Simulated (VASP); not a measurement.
## Ba2TaBiO6 under changes of volume

One of the cells (16.566 Å³/atom); the others are scaled copies at fixed shape and fractional positions:

```
CELL_PARAMETERS angstrom
3.09600 1.78747 4.98905
-3.09600 1.78747 4.98905
0.00000 -3.57495 4.98905
ATOMIC_POSITIONS crystal
Bi 0.00000 0.00000 0.00000
Ta 0.50000 0.50000 0.50000
Ba 0.25118 0.25118 0.25118
Ba 0.74882 0.74882 0.74882
O 0.78114 0.67797 0.27449
O 0.67797 0.27449 0.78114
O 0.27449 0.78114 0.67797
O 0.32204 0.72551 0.21886
O 0.21886 0.32204 0.72551
O 0.72551 0.21886 0.32204
```

The cell comes from a database or a generator and needn't be the stable form of this composition.

| Quantity | Value |
| --- | --- |
| Program | VASP 6.6.1 |
| Functional | PBE |
| Potentials or basis | VASP PAW PBE potentials, release 64 (Bi_d, Ta_pv, Ba_sv, O) |
| Cutoff | 520 eV |
| k mesh | 6 × 6 × 6 |
| Occupations | fermi-dirac, width 0.05 eV |
| Spin | no spin polarisation |

```tsv
volume (Å³/atom)	energy over the lowest point (meV/atom)	pressure (GPa)	gap on the mesh (eV)	largest force (eV/Å)
15.266	?	?	?	?
15.591	11.04	6.3	2.55	0.338
15.916	1.34	3.0	2.58	0.162
16.566	0.00	-2.5	2.61	0.154
16.890	7.12	-4.8	2.62	0.293
17.215	18.72	-6.9	2.63	0.422
```

Task: What does the run at 15.266 Å³/atom give?

Result: Energy over the lowest point 27.70 meV/atom; pressure 9.9 GPa; gap on the mesh 2.51 eV; largest force 0.529 eV/Å.

Worked out: A Birch-Murnaghan fit of order 3 (a polynomial in V^(-2/3)) to the other rows has its minimum at 16.27 Å³/atom with B0 = V·E''(V) = 136 GPa and B' = 4.5 at fixed shape and positions, which overstates the stiffness. It gives 27.72 meV/atom at 15.266 Å³/atom, against the run's 27.70, and -dE/dV = 10.1 GPa, against 9.9. A straight line through the other rows of the gap, of slope 0.782 eV per unit of ln V, extrapolates to 2.54 eV, against the run's 2.51.

Energies are extrapolated to zero smearing.

Caveats: spin-orbit coupling is left out, which as a rule narrows the gap of such compounds by several tenths of an eV.

A mesh can miss the band edges.

Time and hardware: 6 timed runs behind this (PBE equation of state; inputs of 10 atoms) took 4.7 to 5.2 min of wall time each (median 5.1 min), on one MPI rank of AMD EPYC 9R45 (Zen 5). Launch command: `mpirun -np 1 vasp_std > vasp.out`. The hosts were shared, so the times are rough.
